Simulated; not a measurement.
Write the native input for the program that does the following.

* Task: band structure
* Functional: revPBE
* Potentials or basis: built-in PAW
* Cutoff: 420 eV (not typed: the program's choice for these potentials)
* k mesh: 8 × 8 × 4
* Occupations: fermi-dirac, width 0.05 eV
* Spin: no spin polarisation
* Path: [["G", "M", "K", "G", "A", "L", "H", "A"], ["L", "M"], ["K", "H"]]
* Points for each segment of the path: 14

The system is HfTe2.

```
Hf Te
1.0
     3.99240    0.00000    0.00000
    -1.99620    3.45752    0.00000
     0.00000    0.00000    7.03236
Hf Te
1 2
Direct
  0.00000 0.00000 0.00000
  0.66667 0.33333 0.75270
  0.33333 0.66667 0.24730
```

The cell is a database's computed one.

The input as run:

input.yaml

```yaml
crystal:
  lattice:
    - [3.9924001523, 0.0, 0.0]
    - [-1.9962000762, 3.457519954, 0.0]
    - [0.0, 0.0, 7.03236271]
  atoms:
    - { symbol: Hf, position: [0.0, 0.0, 0.0] }
    - { symbol: Te, position: [0.6666666667, 0.3333333333, 0.75269935] }
    - { symbol: Te, position: [0.3333333333, 0.6666666667, 0.24730065] }
hamiltonian:
  xc: revpbe
  pseudopotentials: { kind: paw }
kpoints:
  mp_grid: { grid: [8, 8, 4] }
  band_path:
    path:
      - [[0.0, 0.0, 0.0], [0.5, 0.0, 0.0], [0.3333333333, 0.3333333333, 0.0], [0.0, 0.0, 0.0], [0.0, 0.0, 0.5], [0.5, 0.0, 0.5], [0.3333333333, 0.3333333333, 0.5], [0.0, 0.0, 0.5]]
      - [[0.5, 0.0, 0.5], [0.5, 0.0, 0.0]]
      - [[0.3333333333, 0.3333333333, 0.0], [0.3333333333, 0.3333333333, 0.5]]
    npoints: 14
scf:
  occupations: { method: fermi_dirac, width: 0.05 }
  n_extra_bands: 7
output:
  forces: true
  stress: true
  eigenvalues: true
  fatbands: true
```

Potentials or basis: built-in PAW.

Run with:

```console
$ dft run input.yaml --threads 2 --pin off --max-ram 5632MiB --backend cpu --events-out ev --progress --plain --runs-dir out
```

Results of the run:

| Quantity | Value |
| --- | --- |
| Pressure | 1.9 GPa |
| Largest force | 0.292 eV/Å |
| Band gap on the k mesh | none (metal or under the smearing width) |

Caveat: spin-orbit coupling is left out, which moves the levels of the heavy elements; this functional lacks dispersion, which binds the layers, so the pressure and a relaxed spacing across them are unreliable; the PAW data sets come from PBE, with cores solved anew for the run's functional, which leaves a small shift of forces and pressure.

Wall time 12 s on 2 threads of Intel(R) Xeon(R) Processor @ 2.70GHz, on a shared host, peak memory 0.51 GiB.
